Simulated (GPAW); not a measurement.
**TaF3 in GPAW: the effect of target pressure**

Crystal: TaF3.

```xyz
4
Lattice="3.9012 0.0000 0.0000 0.0000 3.9012 0.0000 0.0000 0.0000 3.9012" Properties=species:S:1:pos:R:3 pbc="T T T"
Ta    0.0000    0.0000    0.0000
F     0.0000    0.0000    1.9506
F     0.0000    1.9506    0.0000
F     1.9506    0.0000    0.0000
```

Alike in all runs:

| Quantity | Value |
| --- | --- |
| Program | GPAW 26.7.0 |
| Task | relaxation of cell and atoms |
| Functional | PBEsol |
| Potentials or basis | PAW data sets generated in the run's folder for this functional |
| Cutoff | 800 eV |
| Basis | pw |
| k mesh | 5 × 5 × 5 |
| Occupations | fermi-dirac, width 0.05 eV |
| Spin | no spin polarisation |

Each run relaxes the cell or the atoms first.

| target pressure | target pressure | relaxed volume (Å³/atom) |
| --- | --- | --- |
| 0 GPa | - | ? |
| 2 GPa | 2 GPa | 16.45 |
| 5 GPa | 5 GPa | 16.11 |
| 10 GPa | 10 GPa | 15.60 |
| 20 GPa | 20 GPa | 14.79 |
| 30 GPa | 30 GPa | 14.14 |

Q: What does the run with target pressure 0 GPa give?

A: Relaxed volume 16.74 Å³/atom.

Worked out: In Murnaghan's law V^(-B') rises as a straight line in P. The other rows fit best with B' = 3.8, V0 = 16.70 Å³/atom and B0 = 129 GPa, which gives 16.70 Å³/atom at 0 GPa, against the run's 16.74.

Caveats: the real-space grid changes only in steps as the cell moves.

Timing: 6 timed runs behind this (PBEsol cell relaxation; inputs of 4 atoms) took 55 to 95 s of wall time each (median 75 s), on one thread of Arm Neoverse V1. The hosts were shared with other jobs.
